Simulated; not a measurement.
# TaC (Fm-3m): notebook

One crystal, TaC, is run at these levels: PBEsol+D3(BJ), PBE; tasks: relaxation of cell and atoms, single point.

All numbers are computed with an electronic-structure code; they aren't measurements. Logs are shortened: lines on timing, memory, paths and dates and some standing lists are left out, and cuts for length are marked.

### Step 1. The crystal as given

Symmetry: Fm-3m, No. 225, cubic system. Conventional cell: a = 4.446 Å, b = 4.446 Å, c = 4.446 Å, α = 90.00°, β = 90.00°, γ = 90.00°. Ta (site symmetry m-3m) has 6 C at 2.22 Å as nearest neighbours. Around C (site symmetry m-3m) lie 6 Ta at 2.22 Å.

### Step 2. Relaxation of cell and atoms, PBEsol+D3(BJ)

Input file input.yaml:

```yaml
crystal:
  lattice:
    - [0.0, 2.223, 2.223]
    - [2.223, 0.0, 2.223]
    - [2.223, 2.223, 0.0]
  atoms:
    - { symbol: Ta, position: [0.0, 0.0, 0.0] }
    - { symbol: C, position: [0.5, 0.5, 0.5] }
kpoints:
  mp_grid: { grid: [10, 10, 10] }
scf:
  occupations: { method: fermi_dirac, width: 0.05 }
hamiltonian:
  xc: pbesol
  dispersion: d3bj
  pseudopotentials: { kind: all_electron, lapw: { basis_error: 0.001 } }
output:
  forces: true
  stress: true
relax:
  f_tol: 0.02
  max_steps: 60
  cell: {}
```

Potentials or basis: all-electron LAPW, scalar-relativistic.

Command:

```console
$ dft run input.yaml --threads 1 --pin off --max-ram 3072MiB --backend cpu --events-out ev --progress --plain --runs-dir out
```

Output:

```text
Warning: RAYON_NUM_THREADS=1 ignored (pool sized by the plan → 1); use --threads N
The last accepted step is kept in <dir> (removed where the run ends without a failure and the disk answers)
LAPW: plane waves up to 9.626 Å⁻¹, error target 1.0e-3 eV per atom; small_component_spin mean_spin; C in spheres of 0.879 Å, 6 of its electrons in bands, Dirac shells []; Ta in spheres of 1.277 Å, 43 of its electrons in bands, Dirac shells [] (how accurate: hamiltonian.pseudopotentials.lapw.basis_error, Limitations)
Engine: dft, aarch64-unknown-linux-gnu
Pseudopotentials: kind: all_electron
Pseudopotential: Ta, LAPW, valence charge 43, lapw/all_electron/scalar/gaussian/Ta, Koelling and Harmon's equation, gaussian nucleus
Pseudopotential: C, LAPW, valence charge 6, lapw/all_electron/scalar/gaussian/C, Koelling and Harmon's equation, gaussian nucleus
Functional definition: PBEsol
  exchange = pbesol_x
  correlation = pbesol_c
Crystal: 2 atoms, lattice volume = 21.971 Å³
Basis set: ecut = 353.0521086982572 eV, 331 PW (Γ), exchange–correlation at level 2
Bands: 30, of which v1, the nominal top of the filled ones, is band 25 counted from 1 (24 counted from 0)
Symmetry: 48 space group operations
Space group: Fm-3m (ITA 225), of the structure as read, at distance tolerance 2.8e-5 Å
k-points: 47 of 1000
Non-local potential: Ta, projectors of the file, none
Non-local potential: C, projectors of the file, none
Initial density: superposition of atomic densities (chi_scale 0.1, normalization cell, long waves kept (reshape's long-wave potential 0.00 eV rms))
Initial wavefunctions: plane waves of lowest kinetic energy (no species holds an atomic orbital)
Functional: x = pbesol(κ = 0.804, μ = 0.12345679012345678), c = pbesol(β = 0.046)
iter 1 solved again at ethr=1.12e-2 eV; its pass at ethr=1.00e-1 eV (dr2=5.51e0 eV) is discarded
SCF iter   1: F=—  HF=-425480.248660 eV  |F-HF|=—  |Δ(HF+E_count)|=         —  Δρ=1.38e-1  dr2=5.51e0  ethr=1.12e-2  ⟨swp⟩=2.0  Hψ=8737  notcnv=0
preconditioner: auto → Kerker (q_TF=auto, 3.119 Å⁻¹)  [metal: Δε(μ)=0.102 eV  Ē_g=23.332 eV  σ=0.050 eV  W_gap=0.47  n_scr=14 (ndim 8)  ℏωp=42.7 eV  f_vac=0.000  D(μ)=0.44/eV (n_scr^D=0)]
iter 2 solved again at ethr=7.51e-4 eV; its pass at ethr=1.12e-2 eV (dr2=3.68e-1 eV) is discarded
SCF iter   2: F=—  HF=-425478.363534 eV  |F-HF|=—  |Δ(HF+E_count)|=    1.89e0  Δρ=3.64e-2  dr2=3.68e-1  ethr=7.51e-4  ⟨swp⟩=2.0  Hψ=7108  notcnv=0
SCF iter   3: F=—  HF=-425478.319937 eV  |F-HF|=—  |Δ(HF+E_count)|=         —  Δρ=2.82e-2  dr2=2.35e-1  ethr=7.51e-4  ⟨swp⟩=2.0  Hψ=3766  notcnv=0
the basis was enlarged: its passes take 220.2 KiB over the memory plan, 1 of 1 planned eigensolver slots
SCF iter   4: F=—  HF=-425478.300642 eV  |F-HF|=—  |Δ(HF+E_count)|=   1.93e-2  Δρ=1.05e-2  dr2=2.93e-2  ethr=4.79e-4  ⟨swp⟩=2.0  Hψ=4047  notcnv=0
SCF iter   5: F=—  HF=-425478.279367 eV  |F-HF|=—  |Δ(HF+E_count)|=   2.13e-2  Δρ=2.91e-3  dr2=1.28e-3  ethr=5.98e-5  ⟨swp⟩=2.6  Hψ=4224  notcnv=0
SCF iter   6: F=—  HF=-425478.279541 eV  |F-HF|=—  |Δ(HF+E_count)|=   1.74e-4  Δρ=1.04e-3  dr2=2.58e-4  ethr=2.61e-6  ⟨swp⟩=2.0  Hψ=4034  notcnv=0
SCF iter   7: F=—  HF=-425478.279531 eV  |F-HF|=—  |Δ(HF+E_count)|=   9.58e-6  Δρ=2.90e-4  dr2=2.16e-5  ethr=5.27e-7  ⟨swp⟩=2.0  Hψ=4034  notcnv=0
SCF iter   8: F=—  HF=-425478.279527 eV  |F-HF|=—  |Δ(HF+E_count)|=   4.52e-6  Δρ=6.94e-5  dr2=9.52e-7  ethr=4.40e-8  ⟨swp⟩=3.0  Hψ=4135  notcnv=0
SCF iter   9: F=-425478.279527 eV  HF=-425478.279527 eV  |F-HF|=2.30e-8  |Δ(HF+E_count)|=   7.53e-8  Δρ=1.18e-5  dr2=2.26e-8  ethr=1.94e-9  ⟨swp⟩=3.0  Hψ=4181  notcnv=0
SCF 1 converged in 9 iterations: F = -425478.279527 eV  dr2 = 2.26e-8
relax step   1: F+E_penalty+E_count = -425478.27952669 eV  Δ(F+E_penalty+E_count) = +0.000e0 eV  max|allowed force component| = 1.019e-30 eV/Å  Δτ_max = 0.0000 Å  P = -8.483 GPa  Ω = 21.971 Å³  (9 SCF iters, accepted)
Crystal: 2 atoms, lattice volume = 21.125 Å³
Basis set: ecut = 362.4138673702093 eV, 331 PW (Γ), exchange–correlation at level 2
Initial density: handed on by an earlier stage of this run
Initial wavefunctions: those handed on with the density
iter 1 solved again at ethr=1.85e-6 eV; its pass at ethr=1.00e-1 eV (dr2=9.07e-4 eV) is discarded
SCF iter   1: F=—  HF=-425478.290058 eV  |F-HF|=—  |Δ(HF+E_count)|=         —  Δρ=2.30e-3  dr2=9.78e-4  ethr=1.85e-6  ⟨swp⟩=4.0  Hψ=7519  notcnv=0
preconditioner: auto → none  [insulator: Δε(μ)=0.225 eV  Ē_g=24.575 eV  σ=0.050 eV  W_gap=0.66  n_scr=14 (ndim 8)  ℏωp=43.5 eV  f_vac=0.000  D(μ)=0.23/eV (n_scr^D=0)  ε∞_Penn≈4.1]
SCF iter   2: F=—  HF=-425478.289449 eV  |F-HF|=—  |Δ(HF+E_count)|=   6.09e-4  Δρ=7.91e-4  dr2=1.45e-4  ethr=1.85e-6  ⟨swp⟩=3.0  Hψ=4286  notcnv=0
SCF iter   3: F=—  HF=-425478.289370 eV  |F-HF|=—  |Δ(HF+E_count)|=   7.97e-5  Δρ=4.48e-4  dr2=3.97e-5  ethr=2.96e-7  ⟨swp⟩=3.0  Hψ=4237  notcnv=0
iter 4 solved again at ethr=5.84e-10 eV; its pass at ethr=8.11e-8 eV (dr2=2.86e-7 eV) is discarded
SCF iter   4: F=—  HF=-425478.289349 eV  |F-HF|=—  |Δ(HF+E_count)|=   2.02e-5  Δρ=6.06e-5  dr2=2.86e-7  ethr=5.84e-10  ⟨swp⟩=2.0  Hψ=7092  notcnv=0
SCF iter   5: F=—  HF=-425478.289349 eV  |F-HF|=—  |Δ(HF+E_count)|=   4.91e-7  Δρ=2.91e-5  dr2=5.29e-8  ethr=5.84e-10  ⟨swp⟩=2.0  Hψ=4029  notcnv=0
SCF iter   6: F=-425478.289349 eV  HF=-425478.289349 eV  |F-HF|=0.00e0  |Δ(HF+E_count)|=   3.56e-8  Δρ=6.25e-6  dr2=2.88e-9  ethr=1.08e-10  ⟨swp⟩=2.0  Hψ=4029  notcnv=0
SCF 2 converged in 6 iterations: F = -425478.289349 eV  dr2 = 2.88e-9
relax step   2: F+E_penalty+E_count = -425478.28934892 eV  Δ(F+E_penalty+E_count) = -9.822e-3 eV  max|allowed force component| = 6.837e-30 eV/Å  Δτ_max = 0.0000 Å  P = +5.224 GPa  Ω = 21.125 Å³  (6 SCF iters, accepted)
Crystal: 2 atoms, lattice volume = 21.440 Å³
Basis set: ecut = 358.8601849729544 eV, 331 PW (Γ), exchange–correlation at level 2
iter 1 solved again at ethr=2.73e-7 eV; its pass at ethr=1.00e-1 eV (dr2=1.34e-4 eV) is discarded
SCF iter   1: F=—  HF=-425478.294315 eV  |F-HF|=—  |Δ(HF+E_count)|=         —  Δρ=8.64e-4  dr2=1.43e-4  ethr=2.73e-7  ⟨swp⟩=4.0  Hψ=7527  notcnv=0
preconditioner: auto → none  [insulator: Δε(μ)=0.221 eV  Ē_g=24.475 eV  σ=0.050 eV  W_gap=0.66  n_scr=14 (ndim 8)  ℏωp=43.2 eV  f_vac=0.000  D(μ)=0.23/eV (n_scr^D=0)  ε∞_Penn≈4.1]
SCF iter   2: F=—  HF=-425478.294229 eV  |F-HF|=—  |Δ(HF+E_count)|=   8.64e-5  Δρ=3.05e-4  dr2=2.24e-5  ethr=2.73e-7  ⟨swp⟩=3.0  Hψ=4240  notcnv=0
SCF iter   3: F=—  HF=-425478.294217 eV  |F-HF|=—  |Δ(HF+E_count)|=   1.18e-5  Δρ=1.70e-4  dr2=5.86e-6  ethr=4.58e-8  ⟨swp⟩=3.0  Hψ=4237  notcnv=0
iter 4 solved again at ethr=7.93e-11 eV; its pass at ethr=1.20e-8 eV (dr2=3.89e-8 eV) is discarded
SCF iter   4: F=—  HF=-425478.294214 eV  |F-HF|=—  |Δ(HF+E_count)|=   3.02e-6  Δρ=2.43e-5  dr2=3.88e-8  ethr=7.93e-11  ⟨swp⟩=2.0  Hψ=7092  notcnv=0
SCF iter   5: F=-425478.294214 eV  HF=-425478.294214 eV  |F-HF|=1.10e-8  |Δ(HF+E_count)|=   5.86e-8  Δρ=1.07e-5  dr2=7.12e-9  ethr=7.93e-11  ⟨swp⟩=3.0  Hψ=4172  notcnv=0
SCF 3 converged in 5 iterations: F = -425478.294214 eV  dr2 = 7.12e-9
relax step   3: F+E_penalty+E_count = -425478.29421414 eV  Δ(F+E_penalty+E_count) = -4.865e-3 eV  max|allowed force component| = 7.231e-31 eV/Å  Δτ_max = 0.0000 Å  P = -0.200 GPa  Ω = 21.440 Å³  (5 SCF iters, accepted)
Crystal: 2 atoms, lattice volume = 21.428 Å³
Basis set: ecut = 358.9918268930124 eV, 331 PW (Γ), exchange–correlation at level 2
iter 1 solved again at ethr=2.00e-10 eV; its pass at ethr=1.00e-1 eV (dr2=9.79e-8 eV) is discarded
SCF iter   1: F=—  HF=-425478.294222 eV  |F-HF|=—  |Δ(HF+E_count)|=         —  Δρ=3.10e-5  dr2=2.03e-7  ethr=2.00e-10  ⟨swp⟩=5.0  Hψ=7603  notcnv=0
preconditioner: auto → none  [insulator: Δε(μ)=0.220 eV  Ē_g=24.481 eV  σ=0.050 eV  W_gap=0.66  n_scr=14 (ndim 8)  ℏωp=43.2 eV  f_vac=0.000  D(μ)=0.23/eV (n_scr^D=0)  ε∞_Penn≈4.1]
SCF iter   2: F=-425478.294222 eV  HF=-425478.294222 eV  |F-HF|=4.18e-8  |Δ(HF+E_count)|=   3.04e-8  Δρ=1.02e-5  dr2=2.53e-8  ethr=2.00e-10  ⟨swp⟩=3.0  Hψ=4243  notcnv=0
SCF 4 converged in 2 iterations: F = -425478.294222 eV  dr2 = 2.53e-8
relax step   4: F+E_penalty+E_count = -425478.29422168 eV  Δ(F+E_penalty+E_count) = -7.538e-6 eV  max|allowed force component| = 4.733e-30 eV/Å  Δτ_max = 0.0000 Å  P = -0.003 GPa  Ω = 21.428 Å³  (2 SCF iters, accepted)
iter 1 solved again at ethr=5.16e-11 eV; its pass at ethr=1.00e-1 eV (dr2=2.53e-8 eV) is discarded
SCF iter   1: F=—  HF=-425478.294221 eV  |F-HF|=—  |Δ(HF+E_count)|=         —  Δρ=1.02e-5  dr2=2.53e-8  ethr=5.16e-11  ⟨swp⟩=3.6  Hψ=6866  notcnv=0
SCF iter   2: F=-425478.294221 eV  HF=-425478.294221 eV  |F-HF|=1.18e-8  |Δ(HF+E_count)|=   1.02e-7  Δρ=6.03e-6  dr2=9.04e-9  ethr=5.16e-11  ⟨swp⟩=3.0  Hψ=4244  notcnv=0
SCF 5 converged in 2 iterations: F = -425478.294221 eV  dr2 = 9.04e-9
relax step   5: F+E_penalty+E_count = -425478.29422116 eV  Δ(F+E_penalty+E_count) = +5.162e-7 eV  max|allowed force component| = 5.785e-30 eV/Å  Δτ_max = 0.0000 Å  P = -0.006 GPa  Ω = 21.428 Å³  stress off target by 6.04e-3 GPa  SCF on the basis re-selected at this cell (its energy is not comparable with the rows above)  (2 SCF iters)
basis re-selected at this cell: Δ(F+E_penalty+E_count) = +5.162e-7 eV, ΔP = -0.003 GPa vs the last step (what re-selecting the basis moved, after the strain that the cell walked since its last selection, with what the two solves' SCF thresholds leave and, on support functions, any second-order correction that the steps lacked; it is no measure of the basis error at this ecutwfc). This SCF's stress stands 6.04e-3 GPa from its target on what of the cell is left free (relax.cell.stress_tol is 5.00e-2 GPa) and its largest allowed force component is 5.78e-30 eV/Å (relax.f_tol is 2.00e-2 eV/Å): within both
SCF converged after 2 iterations
Free energy (F): -425478.294221 eV
Harris-Foulkes:  -425478.294221 eV  (|F-HF|=1.18e-8)
Internal energy: -425478.292015 eV  (E = F + TS)
E sigma→0 (E₀):  -425478.293118 eV
Entropy (-TS):   -0.002206 eV (-1.103 meV/atom)
Fermi energy:    25.746727 eV
--- Per-component energies (eV) ---
  E_band       = -4499.099203
  E_kinetic    = 474785.568008
  E_xc         = -8641.278259
  E_electrostatic = -891621.634986  (all electrons and nuclei)
  E_disp       = -0.946778  (pairwise vdW)
  E_smearing   = -0.002206  (= −TS)
  E_closure    = 0.000000  (closes the sum)
  E_atoms      = -425455.876864  (free atoms, spherical and without spin; not in F)
  Σ components = -425478.294221   (vs F -425478.294221, Δ=0.00e0)
  Basis errors (estimates in eV, not in F): energy 3.7e-4 per atom: plane waves 3.5e-4 (2.0e-4 summed), levels above the bands 9.8e-64, relativity 2.5e-8, radial functions 2.0e-5, core shells 6.0e-7; eigenvalues (radial functions only) 2.0e-6; not estimated: angular momenta, meshes, grids; target (lapw.basis_error) 1.0e-3; muffin-tin radii C 0.872 Å, Ta 1.266 Å
--- Forces (eV/Å), atoms counted from 1 ---
  atom   1  Ta    -0.00000000     0.00000000     0.00000000
  atom   2  C      0.00000000    -0.00000000    -0.00000000
  max |Σ_I F_I| component: 6.31e-30 eV/Å
--- Stress (GPa, compression-positive) ---
       -0.006044      -0.000000      -0.000000
       -0.000000      -0.006044      -0.000000
       -0.000000      -0.000000      -0.006044
  P = ⅓ Tr σ = -0.0060 GPa (-0.060 kbar)
--- Relaxed structure (4 steps of the walk, 4 accepted, 1 SCFs on fresh bases) ---
  F+E_penalty+E_count = -425478.29422116 eV   max|allowed force component| = 5.785e-30 eV/Å   (the final SCF, on the basis selected at the relaxed cell)
  cell:  # Å, volume = 21.4279 Å³
    - [-1.070028126908074e-33, 2.2045329125113873, 2.2045329125113873]
    - [2.2045329125113873, 7.897826650988167e-34, 2.2045329125113873]
    - [2.2045329125113873, 2.2045329125113873, 2.3183942749674936e-33]
  atoms:
    - { symbol: Ta, position: [9.25025394079221e-36, -1.579311648428094e-35, -1.895173978113702e-35] }
    - { symbol: C, position: [0.49999999999999994, 0.49999999999999994, 0.49999999999999994] }
```

Wall time 27 s (1 thread of Arm Neoverse V2, shared host); peak memory 0.34 GiB.

Results:

```
Free energy                            : -425478.2942 eV
Relaxed volume                         : 10.71 Å³/atom
Relaxed cell                           : a = 3.118 Å, b = 3.118 Å, c = 3.118 Å, α = 60.00°, β = 60.00°, γ = 60.00°
Space group after relaxing (to 0.05 Å) : Fm-3m (No. 225)
Energy gained by relaxing              : 7.3 meV/atom
Ionic steps                            : 5
Pressure after relaxing                : 0.0 GPa
```

Step by step:
```csv
step,energy change (eV),largest force (eV/Å),volume (Å³)
1,0.0000,0.0000,21.97
2,-0.0098,0.0000,21.13
3,-0.0147,0.0000,21.44
4,-0.0147,0.0000,21.43
5,-0.0147,0.0000,21.43
```

Final structure:
```
Ta C
1.0
     0.00000    2.20453    2.20453
     2.20453    0.00000    2.20453
     2.20453    2.20453    0.00000
Ta C
1 1
Direct
  0.00000 0.00000 0.00000
  0.50000 0.50000 0.50000
```

Spin-orbit coupling is left out, which matters for the levels of Ta.

### Step 3. Single point, PBE

Input file input.yaml:

```yaml
crystal:
  lattice:
    - [0.0, 2.223, 2.223]
    - [2.223, 0.0, 2.223]
    - [2.223, 2.223, 0.0]
  atoms:
    - { symbol: Ta, position: [0.0, 0.0, 0.0] }
    - { symbol: C, position: [0.5, 0.5, 0.5] }
kpoints:
  mp_grid: { grid: [7, 7, 7] }
scf:
  occupations: { method: fermi_dirac, width: 0.03 }
hamiltonian:
  xc: pbe
  pseudopotentials: { kind: all_electron, lapw: { basis_error: 0.003 } }
output:
  forces: true
  stress: true
  eigenvalues: true
```

Potentials or basis: all-electron LAPW, scalar-relativistic.

Command:

```console
$ dft run input.yaml --threads 1 --pin off --max-ram 3072MiB --backend cpu --events-out ev --progress --plain --runs-dir out
```

Wall time 2.6 s (1 thread of Intel Xeon 6975P-C (Granite Rapids), shared host); peak memory 0.29 GiB.

It converged, with:

```yaml
Free_energy: -425607.1502 eV
Pressure: 6.6 GPa
Band_gap_on_the_k_mesh: none (metal or under the smearing width)
```

Levels at points of the mesh, in eV from the Fermi level:
```csv
k point,band 22,band 23,band 24,band 25,band 26,band 27,band 28,band 29
"(0.00, 0.00, 0.00)",-1.29,-1.29,-1.29,-0.43,-0.43,-0.43,0.72,0.72
```

Caveat: the k mesh is thin for a metal, which can move the energy by tens of meV per atom. Spin-orbit coupling is left out, which matters for the levels of Ta.
